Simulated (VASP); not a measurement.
# Settings for RbCl: NMR shieldings

RbCl, Fm-3m (no. 225), 2 atoms in the cell. PBE, GIPAW shieldings; PAW potentials Rb_sv_GW, Cl_GW (PBE set). VASP 6.6.1.

Wanted: isotropic shielding within 3 ppm; span within 6 ppm.

POSCAR:
```
RbCl
1.0
    0.0000000000      3.2740000000      3.2740000000
    3.2740000000      0.0000000000      3.2740000000
    3.2740000000      3.2740000000      0.0000000000
Rb Cl
1 1
Direct
    0.0000000000      0.0000000000      0.0000000000
    0.5000000000      0.5000000000      0.5000000000
```

The series start from ENCUT (eV): 400; k mesh: 9 × 9 × 9; EDIFF (eV): 1e-8; PREC: Accurate; Projectors: LREAL = F, NLSPLINE = T. Each series keeps the choices made before it, and each single choice may use up half of a tolerance.

## ENCUT (eV)

| ENCUT (eV) | Isotropic shielding, largest deviation (ppm) | Span, largest deviation (ppm) |
|---|---|---|
| 300 | 4.7 | 0.0 |
| 350 | 6.7 | 0.0 |
| 400 | 3.6 | 0.0 |
| 450 | 0.5 | 0.0 |
| 550 | 0.4 | 0.0 |
| 650 (reference) | 0.0 | 0.0 |

Chosen: 450, the loosest value from which every tighter one stays within half of the tolerance.

## k mesh

| k mesh | Isotropic shielding, largest deviation (ppm) | Span, largest deviation (ppm) |
|---|---|---|
| 4 × 4 × 4 | 4.8 | 0.0 |
| 5 × 5 × 5 | 0.7 | 0.0 |
| 6 × 6 × 6 | 0.1 | 0.0 |
| 7 × 7 × 7 | 0.0 | 0.0 |
| 9 × 9 × 9 | 0.0 | 0.0 |
| 10 × 10 × 10 | 0.0 | 0.0 |
| 12 × 12 × 12 (reference) | 0.0 | 0.0 |

Chosen: 5 × 5 × 5.

## EDIFF (eV)

| EDIFF (eV) | Isotropic shielding, largest deviation (ppm) | Span, largest deviation (ppm) |
|---|---|---|
| 0.0001 | 23.6 | 0.0 |
| 1e-5 | 1.9 | 0.0 |
| 1e-6 | 0.3 | 0.0 |
| 1e-7 | 0.1 | 0.0 |
| 1e-8 (reference) | 0.0 | 0.0 |

Chosen: 1e-6.

## PREC

| PREC | Isotropic shielding, largest deviation (ppm) | Span, largest deviation (ppm) | Time (s) |
|---|---|---|---|
| Accurate | 0.0 | 0.0 | 46 |
| Normal | 0.0 | 0.0 | 29 |

Chosen: Normal, the fastest of those that stay within half of the tolerance.

## Projectors

| Projectors | Isotropic shielding, largest deviation (ppm) | Span, largest deviation (ppm) |
|---|---|---|
| LREAL = F, NLSPLINE = T | 0.0 | 0.0 |
| LREAL = Auto | 0.1 | 0.0 |
| LREAL = F, NLSPLINE = F | 0.1 | 0.0 |

Chosen: LREAL = F, NLSPLINE = T.

## All choices together

| Input | Isotropic shielding, largest deviation (ppm) | Span, largest deviation (ppm) |
|---|---|---|
| defaults but for LCHIMAG, on a 7 × 7 × 7 mesh (naive) | 12.4 | 0.0 |
| chosen settings | 0.3 | 0.0 |
| reference settings throughout | 0.0 | 0.0 |

The tolerance is met.

Values of the reference run: Isotropic shielding: 3014, 866.7 ppm; Span: 0, 0 ppm.

## The input

INCAR:
```
SYSTEM = RbCl
ALGO     = Normal         ! electronic algorithm
EDIFF    = 1E-6           ! SCF threshold, eV
ENCUT    = 450            ! plane-wave cutoff, eV
GGA      = PE             ! functional
ISMEAR   = 0              ! smearing method
KPAR     = 2            
LASPH    = .TRUE.         ! aspherical terms in the spheres
LCHARG   = .FALSE.        ! write CHGCAR
LCHIMAG  = .TRUE.       
LNMR_SYM_RED= .TRUE.       
LREAL    = .FALSE.        ! projectors in reciprocal space
LWAVE    = .FALSE.        ! write WAVECAR
NELM     = 120            ! most SCF steps
NLSPLINE = .TRUE.       
PREC     = Normal         ! precision mode
SIGMA    = 0.01           ! smearing width, eV
```

KPOINTS:
```
Automatic mesh
0
Gamma
  5 5 5
  0 0 0
```

Commands:
```
cat potpaw_PBE.64/Rb_sv_GW/POTCAR potpaw_PBE.64/Cl_GW/POTCAR > POTCAR
mpirun -np 2 vasp_std > vasp.out
```

Limits: The pGv and vGv forms of the susceptibility differ by more than 5 %, and the shieldings take over part of that uncertainty through the G = 0 term; the response is non-relativistic, which costs accuracy next to heavy atoms.

The chosen input took VASP 6.6.1 29 s on 2 cores (Intel Xeon Platinum 8488C (Sapphire Rapids)), a shared host.

## An input that fails: exact exchange with linear-response shieldings

VASP's message: LCHIMAG=.TRUE. is not yet implemented for hybrid functionals (LHFCALC=.TRUE.). Please set LHFCALC=.FALSE. to use LCHIMAG.

k mesh: 9 × 9 × 9 becomes 2 × 2 × 2.

Changes against the starting input:
```
- NELM = 120
+ NELM = 60
+ LHFCALC = True
+ HFSCREEN = 0.2
```
